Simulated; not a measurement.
# TiFe: levels along high-symmetry lines

```
Ti Fe
1.0
     2.97600    0.00000    0.00000
     0.00000    2.97600    0.00000
     0.00000    0.00000    2.97600
Ti Fe
1 1
Direct
  0.50000 0.50000 0.50000
  0.00000 0.00000 0.00000
```

Atoms are numbered in the order listed.

The cell comes from COD entry 1522778, which wasn't checked; take it as a given geometry.

These are results of DFT, PBE, all-electron LAPW, Dirac equation with spin-orbit coupling, not measurements.

Numerical set-up: a Γ-centred 12×12×12 k mesh, Fermi–Dirac smearing of 0.08 eV, basis error target 1 meV/atom, spin-polarised from start moments Fe2 3 μB, magnetisation along z, ending with a spin moment of 0.00 μB in the cell.

Points in fractions of the reciprocal vectors of this cell: Γ (0, 0, 0), X (0, 0.5, 0), M (0.5, 0.5, 0), R (0.5, 0.5, 0.5). The path joins them by straight lines in the order Γ–X–M–Γ–R–X–R–M; legs that retrace an earlier one aren't tabulated. Energies are in eV from the Fermi level.

Q: Is there a gap?

A: none: bands cross the Fermi level, a metal.

Q: List the levels between -20 and 0.5 eV at the symmetry points.

A: 
Γ: -7.36 (×2), -3.58 (×4), -0.96 (×4), -0.88 (×2)
X: -3.74 (×2), -3.49 (×2), -1.97 (×2), -1.03 (×2), -0.97 (×2), -0.57 (×2), -0.40 (×2)
M: -4.10 (×2), -3.55 (×2), -2.06 (×2), -2.03 (×2), 0.11 (×2)
R: -2.06 (×4), -2.03 (×2), -1.85 (×2), -1.80 (×4), 0.15 (×4)

Time and hardware: the run behind this (2 atoms in its input) took 9.5 min of wall time on one thread (processor not recorded). The program was a development build.
